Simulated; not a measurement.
Property card for NiB2W2

The calculation used DFT PBE, scalar-relativistic, plane waves, PAW.

Settings: cutoff 420 eV, Γ-centred mesh 14×14×14 on the computed 5-atom cell, Gaussian smearing of 0.10 eV; no spin polarisation.

The structure is relaxed at this level of theory with its symmetry kept. Whether it is the stable form of this composition wasn't checked.

```cif
data_structure
_symmetry_space_group_name_H-M 'Immm'
_symmetry_Int_Tables_number 71
_cell_length_a 3.2048
_cell_length_b 4.5745
_cell_length_c 7.1050
_cell_angle_alpha 90.000
_cell_angle_beta 90.000
_cell_angle_gamma 90.000
_cell_volume 104.16
loop_
_atom_site_label
_atom_site_type_symbol
_atom_site_symmetry_multiplicity
_atom_site_Wyckoff_symbol
_atom_site_fract_x
_atom_site_fract_y
_atom_site_fract_z
_atom_site_occupancy
Ni1 Ni 2 a 0.00000 0.00000 0.00000 1
B1 B 4 h 0.50000 0.70242 0.00000 1
W1 W 4 j 0.00000 0.50000 0.20030 1
```

* Space group: Immm (No. 71)
* Volume per atom: 10.42 Å³
* Formation energy from the elements' standard states (uncorrected): -0.442 eV/atom
* Kohn–Sham band gap: none (metal)
* Density of states at the Fermi level: 1.72 states/eV per cell
* Löwdin character within 0.5 eV of the Fermi level: W 5d 62 %, Ni 3d 24 %, B 2p 9 %
* Bader charges (e): Ni (1 in the cell) -0.26, B (2 in the cell) -0.71, W (2 in the cell) 0.84

Spin-orbit coupling is left out, which matters for the bands of heavy elements. Spin polarisation was left out, and a magnetic state may lie lower.

A ferromagnetic start lost its moments in a first run, so spin was left out; other magnetic orders weren't tried.

Cost: 1 run of about 2.9 core-minutes, on Arm Neoverse V2 (shared hosts).